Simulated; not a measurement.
## KSi2HO5: field gradients at two levels of theory

Cell: a computed structure from the Materials Project (it need not be an observed phase), taken as it stands.

Space group Pna2_1 (No. 33); a = 12.6501, b = 4.8730, c = 8.3365 Å.

```csv
site,Wyckoff,site symmetry,x,y,z
K,4a,1,0.5415,0.9610,0.2504
Si5,4a,1,0.6927,0.4699,0.5644
Si6,4a,1,0.1831,0.0325,0.9405
H,4a,1,0.0141,0.0256,0.5010
O17,4a,1,0.8109,0.0692,0.2520
O21,4a,1,0.7887,0.2459,0.5459
O22,4a,1,0.2815,0.2535,0.9590
O29,4a,1,0.5814,0.3355,0.5068
O30,4a,1,0.0709,0.1540,0.9931
```

One atom of each set is listed.

First run. Method: Kohn–Sham DFT, PBE, plane waves and PAW, scalar-relativistic, 420 eV cutoff, Γ-centred 2×5×3 k-points, Fermi–Dirac smearing 0.02 eV.

```json
{"site": "K", "V_zz (10²¹ V/m²)": "1.73", "η": "0.99"}
{"site": "Si5", "V_zz (10²¹ V/m²)": "-1.63", "η": "0.09"}
{"site": "Si6", "V_zz (10²¹ V/m²)": "-3.45", "η": "0.04"}
{"site": "H", "V_zz (10²¹ V/m²)": "1.04", "η": "0.18"}
{"site": "O17", "V_zz (10²¹ V/m²)": "9.01", "η": "0.11"}
{"site": "O21", "V_zz (10²¹ V/m²)": "8.93", "η": "0.32"}
{"site": "O22", "V_zz (10²¹ V/m²)": "8.77", "η": "0.37"}
{"site": "O29", "V_zz (10²¹ V/m²)": "7.75", "η": "0.69"}
{"site": "O30", "V_zz (10²¹ V/m²)": "5.20", "η": "0.48"}
```

Second run. The same atoms and settings, except that the functional is r2SCAN and the cutoff is 500 eV.

(1) Given the first result, estimate the second.

Results:

(1) 

| site | V_zz | η | change of V_zz |
| --- | --- | --- | --- |
| K | -1.85 | 0.99 | – |
| Si5 | -1.63 | 0.07 | 0.00 |
| Si6 | -3.51 | 0.04 | -0.06 |
| H | 0.92 | 0.21 | -0.12 |
| O17 | 8.88 | 0.11 | -0.13 |
| O21 | 8.86 | 0.31 | -0.07 |
| O22 | 8.68 | 0.36 | -0.09 |
| O29 | 7.82 | 0.68 | +0.07 |
| O30 | 5.12 | 0.48 | -0.08 |

The largest change of V_zz along a kept axis is on O17, from 9.01 to 8.88. In per cent, |V_zz| changes by +1 to +2 on Si, -12 on H, -1 to +1 on O (all sites that start above 0.5, bar those whose gradient vanishes or changes sign or whose main axis turns by over 40°). On K the largest principal value lies along another axis in the second run, so the two V_zz can't be compared directly.

For the second run: The largest force is 0.6 eV/Å, so the atoms aren't at the calculated equilibrium and relaxing them would move these values.

Cost: of two timed runs behind this (inputs of 36 atoms), the shorter took 2.6 min of wall time and the longer 5.4 min, on one thread of Arm Neoverse V2. Launch command: `dft run input.yaml --threads 1 --pin off --max-ram 2560MiB --backend cpu --events-out ev --progress --plain --runs-dir out`. The hosts were shared, and the program was a development build.
